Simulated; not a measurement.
# Al2O3 (R3m) in the unnamed code: further runs, part 2 of 2

unnamed code.

**5. Single point, PBE**

input.yaml reads:

```yaml
crystal:
  lattice:
    - [1.500843248, 0.8665122532, 5.76671378]
    - [-1.500843248, 0.8665122532, 5.76671378]
    - [0.0, -1.7330245065, 5.76671378]
  atoms:
    - { symbol: Al, position: [0.30673961, 0.30673961, 0.30673961] }
    - { symbol: Al, position: [0.80706128, 0.80706128, 0.80706128] }
    - { symbol: O, position: [0.19349481, 0.19349481, 0.19349481] }
    - { symbol: O, position: [0.41787587, 0.41787587, 0.41787587] }
    - { symbol: O, position: [0.97182741, 0.97182741, 0.97182741] }
hamiltonian:
  xc: pbe
  pseudopotentials: { kind: paw, source: jth }
kpoints:
  mp_grid: { grid: [10, 10, 10] }
scf:
  occupations: { method: fermi_dirac, width: 0.05 }
output:
  forces: true
  stress: true
  eigenvalues: true
```

Potentials or basis: JTH PAW.

The run is started by

```bash
> dft run input.yaml --threads 2 --pin off --max-ram 5632MiB --backend cpu --events-out ev --progress --plain --runs-dir out
```

The program printed:

```text
Warning: the checks of this Al dataset prove no rule for summing its radial tables, as where they were carried onto another mesh than they were made on, and Gregory's rule is taken, under which a leading mesh point left out moves its sums only by what lay on the interval it spanned. That does not make them correct, and they differ from Quantum ESPRESSO's on this file; a re-export a fraction of a mesh step off can move them. hamiltonian.pseudopotentials.radial_quadrature: simpson_from_first_knot sums it by `pw.x`'s rule; on a PAW file no value gives `pw.x`'s numbers. What more to know: hamiltonian.pseudopotentials.radial_quadrature, in the input reference
Warning: the checks of this O dataset prove no rule for summing its radial tables, as where they were carried onto another mesh than they were made on, and Gregory's rule is taken, under which a leading mesh point left out moves its sums only by what lay on the interval it spanned. That does not make them correct, and they differ from Quantum ESPRESSO's on this file; a re-export a fraction of a mesh step off can move them. hamiltonian.pseudopotentials.radial_quadrature: simpson_from_first_knot sums it by `pw.x`'s rule; on a PAW file no value gives `pw.x`'s numbers. What more to know: hamiltonian.pseudopotentials.radial_quadrature, in the input reference
Warning: RAYON_NUM_THREADS=2 ignored (pool sized by the plan → 2); use --threads N
basis.fft_grid_basis auto: the FFT boxes are laid along the combinations [[1, 0, -1], [0, 1, -1], [0, 0, 1]] of the cell's own vectors, 3.002, 3.002 and 6.021 Å long. The dense box has 40×40×75 points. Along the cell's own vectors, as sized, it would have 75×75×75, 3.52 times as many. Of the 6 symmetry operations that the crystal satisfies within crystal.symmetry.tolerance (time reversal apart; of a slab, those that keep its plane) the dense box along the cell's own vectors carries 6, and the one as laid loses 4 of those. basis.fft_grid_basis: typed keeps the cell's own vectors: state it where this run's energies or levels are differenced outside the engine with another run's, or held beside a run that keeps those vectors.
Engine: dft, aarch64-unknown-linux-gnu
Pseudopotentials: kind: paw
Pseudopotential: Al, paw, valence charge 3, recommended cutoff 570 eV (normal), Al.paw
Pseudopotential: O, paw, valence charge 6, recommended cutoff 1380 eV (normal), O.paw
Functional definition: PBE
  parameter kappa = 0.804
  parameter beta = 0.06672455060314922
  exchange = pbe_x(kappa = kappa, mu = beta*pi^2/3)
  correlation = pbe_c(beta = beta)
Crystal: 5 atoms, lattice volume = 44.998 Å³
Basis set: ecut = 1380 eV, 5225 PW (Γ), FFT grids on a1−a3, a2−a3, a3, exchange–correlation on 80×80×150 points (8 copies of the dense FFT grid, shifted against one another)
Bands: 17, of which v1, the nominal top of the filled ones, is band 12 counted from 1 (11 counted from 0)
Symmetry: 6 space group operations
Space group: R3m (ITA 160), of the structure as read, at distance tolerance 3.6e-5 Å
k-points: 116 of 1000 (time reversal used)
Non-local potential: Al, projectors of the file, l = 0: 2, l = 1: 2
Non-local potential: O, projectors of the file, l = 0: 2, l = 1: 2
PAW form: soft (Blöchl's): semilocal exchange-correlation on the pseudo side does not see the compensation charge
PAW one-centre angular grid: Al, 110 points (default); XC on 64 Gauss nodes
PAW one-centre angular grid: O, 110 points (default); XC on 64 Gauss nodes
Initial density: superposition of atomic densities (chi_scale 0.1, normalization cell, long waves kept (reshape's long-wave potential 0.01 eV rms))
Initial wavefunctions: pseudopotential atomic-orbital guess
Functional: x = pbe(κ = 0.804, μ = 0.2195149727645171), c = pbe(β = 0.06672455060314922)
[... 8 lines left out ...]
SCF iter   7: F=-2784.208742 eV  HF=-2784.208742 eV  |F-HF|=1.92e-9  |Δ(HF+E_count)|=   2.38e-7  Δρ=1.18e-5  dr2=3.09e-8  ethr=4.17e-10  ⟨swp⟩=8.8  Hψ=11839  notcnv=0
SCF 1 converged in 7 iterations: F = -2784.208742 eV  dr2 = 3.09e-8
SCF converged after 7 iterations
Free energy (F): -2784.208742 eV
Harris-Foulkes:  -2784.208742 eV  (|F-HF|=1.92e-9)
Internal energy: -2784.208742 eV  (E = F + TS)
E sigma→0 (E₀):  -2784.208742 eV
Fermi energy:    9.991403 eV
--- Per-component energies (eV) ---
  E_band       = 19.660988
  E_kinetic    = 688.060098
  E_local      = -1160.821003  (includes V_loc(G=0)·N_el)
  E_nonlocal   = 192.152243
  E_hartree    = 384.152271
  E_xc         = -306.539572
  E_vxc        = -382.842056  (∫ρ·V_xc dr)
  E_paw        = -1412.261505  (= ΣΔE_a)
  E_vpaw       = -85.189523  (= ΣTr[D̂ρ^β])
  E_aug_tail   = -0.000041  (compensation charges beyond the density's cutoff)
  E_ewald      = -1168.951235
  E_smearing   = -0.000000  (= −TS)
  E_closure    = -0.000000  (closes the sum)
  Σ components = -2784.208742   (vs F -2784.208742, Δ=0.00e0)
--- Forces (eV/Å), atoms counted from 1 ---
  atom   1  Al     0.00000000     0.00000000    -0.00229142
  atom   2  Al    -0.00000000     0.00000000    -0.02376188
  atom   3  O      0.00000000    -0.00000000     0.07643695
  atom   4  O     -0.00000000     0.00000000    -0.03838084
  atom   5  O      0.00000000     0.00000000    -0.01199314
  max |Σ_I F_I| component: 9.67e-6 eV/Å
--- Stress (GPa, compression-positive) ---
        8.711465       0.000000       0.000000
        0.000000       8.711465       0.000000
        0.000000       0.000000       6.890441
  P = ⅓ Tr σ = 8.1045 GPa (81.045 kbar)
--- Band table (eV; the first three rows and the last of 116) ---
  k-point 0: bands = ["-12.0134", "-10.2478", "-9.0991", "2.8096", "3.3704", "3.9638", "3.9638", "5.9337", "5.9337", "6.8199", "6.8199", "7.8331", "12.1282", "15.5377", "15.6962", "20.3517"]
  k-point 1: bands = ["-11.9104", "-10.1908", "-9.0572", "2.5390", "3.2952", "3.8998", "3.9711", "5.7457", "5.8111", "6.4458", "6.8294", "7.6967", "12.6970", "15.7974", "16.0009", "19.9607"]
  k-point 2: bands = ["-11.6229", "-10.0321", "-8.9602", "1.9182", "2.9893", "3.7394", "3.8761", "5.1372", "5.5298", "6.0819", "6.8210", "7.3661", "13.8200", "16.0633", "16.8395", "19.2977"]
  k-point 115: bands = ["-11.7621", "-10.8801", "-8.6509", "1.7748", "3.9494", "3.9494", "5.6786", "6.0068", "6.0068", "6.0216", "6.7602", "6.7602", "13.6077", "14.3140", "15.5184", "20.2827"]
```

Wall time 14 s (2 threads of Arm Neoverse V2, shared host); peak memory 0.72 GiB.

What came out:

```yaml
Free_energy: -2784.2087 eV
Pressure: 8.1 GPa
Largest_force: 0.076 eV/Å
Band_gap_on_the_k_mesh: 4.30 eV, direct
```

Forces on the atoms (eV/Å):
```
Al   0.000  0.000 -0.002
Al   0.000  0.000 -0.024
O    0.000  0.000  0.076
O    0.000  0.000 -0.038
O    0.000  0.000 -0.012
```

Stress tensor (GPa, compression positive):
```
8.71 0.00 0.00
0.00 8.71 0.00
0.00 0.00 6.89
```

Levels at points of the mesh, in eV from the valence-band top:
```csv
k point,band 8,band 9,band 10,band 11,band 12,band 13,band 14,band 15,band 16
"(0.00, 0.00, 0.00)",-1.90,-1.90,-1.01,-1.01,0.00,4.30,7.70,7.86,12.52
"(0.00, 0.00, -0.50)",-3.00,-2.90,-2.34,-1.13,-0.89,6.95,8.13,9.60,11.61
"(0.00, -0.50, -0.50)",-2.63,-2.56,-2.36,-1.42,-1.19,6.76,8.22,9.20,11.88
"(-0.50, -0.50, -0.50)",-1.83,-1.83,-1.81,-1.07,-1.07,5.77,6.48,7.69,12.45
```

A k mesh can miss the band edges.

**6. Single point, PBE**

input.yaml, as its differences from that of step 5:

```diff
@@ -13,3 +13,3 @@
   xc: pbe
-  pseudopotentials: { kind: paw, source: jth }
+  pseudopotentials: { kind: nc, source: spms }
 kpoints:
```

Potentials or basis: SPMS NC.

The run is started by

```bash
> dft run input.yaml --threads 2 --pin off --max-ram 5632MiB --backend cpu --events-out ev --progress --plain --runs-dir out
```

The program printed:

```text
Warning: RAYON_NUM_THREADS=2 ignored (pool sized by the plan → 2); use --threads N
basis.fft_grid_basis auto: the FFT boxes are laid along the combinations [[1, 0, -1], [0, 1, -1], [0, 0, 1]] of the cell's own vectors, 3.002, 3.002 and 6.021 Å long. The dense box has 32×32×64 points. Along the cell's own vectors, as sized, it would have 64×64×64, 4.00 times as many. Of the 6 symmetry operations that the crystal satisfies within crystal.symmetry.tolerance (time reversal apart; of a slab, those that keep its plane) the dense box along the cell's own vectors carries 6, and the one as laid loses 4 of those. basis.fft_grid_basis: typed keeps the cell's own vectors: state it where this run's energies or levels are differenced outside the engine with another run's, or held beside a run that keeps those vectors.
[... 1 set-up line as earlier in the session ...]
Pseudopotentials: kind: nc
Pseudopotential: Al, nc, valence charge 3, recommended cutoff 380.959407443832 eV (normal), Al.nc.paw
Pseudopotential: O, nc, valence charge 6, recommended cutoff 1034.032677347544 eV (normal), O.nc.paw
[... 5 set-up lines as earlier in the session ...]
Crystal: 5 atoms, lattice volume = 44.998 Å³
Basis set: ecut = 1034.032677347544 eV, 3415 PW (Γ), FFT grids on a1−a3, a2−a3, a3, exchange–correlation on 64×64×128 points (8 copies of the dense FFT grid, shifted against one another)
Bands: 17, of which v1, the nominal top of the filled ones, is band 12 counted from 1 (11 counted from 0)
[... 2 set-up lines as earlier in the session ...]
k-points: 116 of 1000 (time reversal used)
Non-local potential: Al, projectors of the file, l = 0: 2, l = 1: 2, l = 2: 2
[... 4 set-up lines as earlier in the session ...]
SCF iter   1: F=—  HF=-1486.893818 eV  |F-HF|=—  |Δ(HF+E_count)|=         —  Δρ=1.38e-1  dr2=8.09e0  ethr=3.10e-3  ⟨swp⟩=5.9  Hψ=11367  notcnv=0
preconditioner: auto → none  [insulator: Δε(μ)=5.868 eV  Ē_g=17.902 eV  σ=0.050 eV  W_gap=1.00  n_scr=10 (ndim 8)  ℏωp=27.1 eV  f_vac=0.000  D(μ)=0.00/eV (n_scr^D=0)  ε∞_Penn≈3.3]
SCF iter   2: F=—  HF=-1484.689647 eV  |F-HF|=—  |Δ(HF+E_count)|=    2.20e0  Δρ=6.76e-2  dr2=8.41e-1  ethr=3.10e-3  ⟨swp⟩=3.3  Hψ=5549  notcnv=0  defer=116
SCF iter   3: F=—  HF=-1484.494283 eV  |F-HF|=—  |Δ(HF+E_count)|=   1.95e-1  Δρ=2.10e-2  dr2=9.09e-2  ethr=3.10e-3  ⟨swp⟩=2.6  Hψ=4190  notcnv=0
automatic band count: iteration 3 solves 16 bands in place of 17: the levels show a gap, and the empty bands left out lie too high to hold charge; the band table lists the bands solved (type scf.n_extra_bands for more)
SCF iter   4: F=—  HF=-1484.502687 eV  |F-HF|=—  |Δ(HF+E_count)|=   8.40e-3  Δρ=3.89e-3  dr2=4.42e-3  ethr=3.79e-4  ⟨swp⟩=2.6  Hψ=3922  notcnv=0
SCF iter   5: F=—  HF=-1484.501936 eV  |F-HF|=—  |Δ(HF+E_count)|=   7.51e-4  Δρ=8.76e-4  dr2=1.87e-4  ethr=1.84e-5  ⟨swp⟩=2.2  Hψ=3095  notcnv=0
SCF iter   6: F=—  HF=-1484.501938 eV  |F-HF|=—  |Δ(HF+E_count)|=   2.19e-6  Δρ=3.41e-4  dr2=1.96e-5  ethr=7.79e-7  ⟨swp⟩=2.0  Hψ=3172  notcnv=0
SCF iter   7: F=—  HF=-1484.502023 eV  |F-HF|=—  |Δ(HF+E_count)|=   8.48e-5  Δρ=7.58e-5  dr2=1.46e-6  ethr=8.19e-8  ⟨swp⟩=2.1  Hψ=3026  notcnv=0
SCF iter   8: F=—  HF=-1484.502024 eV  |F-HF|=—  |Δ(HF+E_count)|=   8.10e-7  Δρ=2.92e-5  dr2=3.00e-7  ethr=6.09e-9  ⟨swp⟩=2.0  Hψ=3246  notcnv=0
SCF iter   9: F=-1484.502024 eV  HF=-1484.502024 eV  |F-HF|=6.23e-9  |Δ(HF+E_count)|=   4.99e-8  Δρ=6.04e-6  dr2=5.50e-9  ethr=4.17e-10  ⟨swp⟩=5.2  Hψ=7827  notcnv=0
SCF 1 converged in 9 iterations: F = -1484.502024 eV  dr2 = 5.50e-9
SCF converged after 9 iterations
Free energy (F): -1484.502024 eV
Harris-Foulkes:  -1484.502024 eV  (|F-HF|=6.23e-9)
Internal energy: -1484.502024 eV  (E = F + TS)
E sigma→0 (E₀):  -1484.502024 eV
Fermi energy:    10.016385 eV
--- Per-component energies (eV) ---
  E_band       = 20.090573
  E_kinetic    = 979.210088
  E_local      = -1054.126408  (includes V_loc(G=0)·N_el)
  E_nonlocal   = -209.164189
  E_hartree    = 378.814810
  E_xc         = -410.285090
  E_vxc        = -453.458015  (∫ρ·V_xc dr)
  E_ewald      = -1168.951235
  E_smearing   = -0.000000  (= −TS)
  E_closure    = 0.000000  (closes the sum)
  Σ components = -1484.502024   (vs F -1484.502024, Δ=0.00e0)
--- Forces (eV/Å), atoms counted from 1 ---
  atom   1  Al     0.00000000     0.00000000    -0.00112545
  atom   2  Al    -0.00000000     0.00000000    -0.01961232
  atom   3  O      0.00000000    -0.00000000     0.08307873
  atom   4  O     -0.00000000     0.00000000    -0.04996385
  atom   5  O      0.00000000     0.00000000    -0.01236556
  max |Σ_I F_I| component: 1.15e-5 eV/Å
--- Stress (GPa, compression-positive) ---
        7.875320       0.000000       0.000000
        0.000000       7.875320       0.000000
        0.000000       0.000000       6.332506
  P = ⅓ Tr σ = 7.3610 GPa (73.610 kbar)
--- Band table (eV; the first three rows and the last of 116) ---
  k-point 0: bands = ["-11.9450", "-10.1820", "-9.0373", "2.8224", "3.3878", "3.9362", "3.9362", "5.9279", "5.9279", "6.8219", "6.8219", "7.8329", "12.1783", "15.5792", "15.7350", "20.3916"]
  k-point 1: bands = ["-11.8418", "-10.1253", "-8.9954", "2.5469", "3.3102", "3.8735", "3.9530", "5.7458", "5.8079", "6.4494", "6.8293", "7.6967", "12.7391", "15.8347", "16.0394", "19.9946"]
  k-point 2: bands = ["-11.5537", "-9.9673", "-8.8982", "1.9213", "3.0018", "3.7161", "3.8736", "5.1468", "5.5311", "6.0830", "6.8173", "7.3661", "13.8494", "16.1006", "16.8736", "19.3291"]
  k-point 115: bands = ["-11.6893", "-10.8223", "-8.5848", "1.7874", "3.9222", "3.9222", "5.6867", "6.0008", "6.0008", "6.0408", "6.7622", "6.7622", "13.6405", "14.3466", "15.5719", "20.3202"]
```

Run time: 10 s. Hardware: 2 threads of Arm Neoverse V2, shared host; peak memory 0.46 GiB.

What came out:

- Free energy: -1484.5020 eV
- Pressure: 7.4 GPa
- Largest force: 0.083 eV/Å
- Band gap on the k mesh: 4.35 eV, direct

Forces in eV/Å, atoms in the order of the input:
```
Al   0.000  0.000 -0.001
Al   0.000  0.000 -0.020
O    0.000  0.000  0.083
O    0.000  0.000 -0.050
O    0.000  0.000 -0.012
```

Stress tensor (GPa, compression positive):
```
7.88 0.00 0.00
0.00 7.88 0.00
0.00 0.00 6.33
```

Caveat: the pressure holds a Pulay correction of +0.5 GPa for the finite cutoff. As with any semilocal functional, this PBE gap is likely too small.

**7. The runs side by side**

| potentials or basis | cutoff (eV) | gap on the mesh (eV) | pressure (GPa) | largest force (eV/Å) |
| --- | --- | --- | --- | --- |
| unnamed-code PAW | 420 | 4.30 | 7.7 | 0.08 |
| unnamed-code PAW earlier set | 1050 | 4.31 | 7.8 | 0.08 |
| SSSP efficiency PAW | 680 | 4.30 | 8.5 | 0.08 |
| JTH PAW | 1380 | 4.30 | 8.1 | 0.08 |
| SPMS NC | 1034 | 4.35 | 7.4 | 0.08 |

Alike in all rows: task single point; level PBE; no spin polarisation; cell as given; k mesh 10 × 10 × 10; smearing fermi-dirac 0.05 eV.

Total energies depend on the potentials used, so only differences within one code and one set of settings carry meaning.
